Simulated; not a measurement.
# BiBrO (P4/nmm)

The calculation used an electronic-structure code, DFT r2SCAN, scalar-relativistic, plane waves, PAW.

Plane waves to 500 eV, a k mesh through Γ of 6×6×4 on the computed 6-atom cell and Gaussian smearing (0.02 eV); no spin polarisation.

The structure is relaxed at this level of theory with its symmetry kept. Whether it is the stable form of this composition wasn't checked.

```cif
data_structure
_symmetry_space_group_name_H-M 'P4/nmm:1'
_symmetry_Int_Tables_number 129
_cell_length_a 3.9257
_cell_length_b 3.9257
_cell_length_c 8.5261
_cell_angle_alpha 90.000
_cell_angle_beta 90.000
_cell_angle_gamma 90.000
_cell_volume 131.40
loop_
_atom_site_label
_atom_site_type_symbol
_atom_site_symmetry_multiplicity
_atom_site_Wyckoff_symbol
_atom_site_fract_x
_atom_site_fract_y
_atom_site_fract_z
_atom_site_occupancy
Bi1 Bi 2 c 0.00000 0.50000 0.14623 1
Br1 Br 2 c 0.00000 0.50000 0.66828 1
O1 O 2 a 0.00000 0.00000 0.00000 1
```

```json
{"Space group": "P4/nmm (No. 129)", "Volume per atom": "21.90 Å³", "Formation energy from the elements' standard states (Br, Hg as crystals; uncorrected)": "-1.242 eV/atom", "Generalised Kohn–Sham band gap": "2.63 eV, indirect from (0.000, 0.391, -0.500) to Z", "Löwdin character of the top 1 eV of the valence band": "Br 4p 76 %, O 2p 16 %", "Löwdin character of the lowest 1 eV of the conduction band": "Bi 6p 74 %, O 2s 9 %", "Electron masses at the edge by Cartesian direction of the standard setting (m_e; degenerate bands sorted by energy; no spin-orbit coupling)": "x: 0.25; y: 0.25; z: 2.7", "Hole masses at the edge by Cartesian direction of the standard setting (m_e; degenerate bands sorted by energy; no spin-orbit coupling)": "x: 0.82; y: 0.79; z: 2.8", "Bader charges (e)": "Bi (2 in the cell) 1.88, Br (2 in the cell) -0.63, O (2 in the cell) -1.24"}
```

Spin-orbit coupling is left out, which matters for the bands of heavy elements.

Cost: 8 runs of about 13 core-minutes in all, on Intel Xeon Platinum 8488C (Sapphire Rapids) (shared hosts).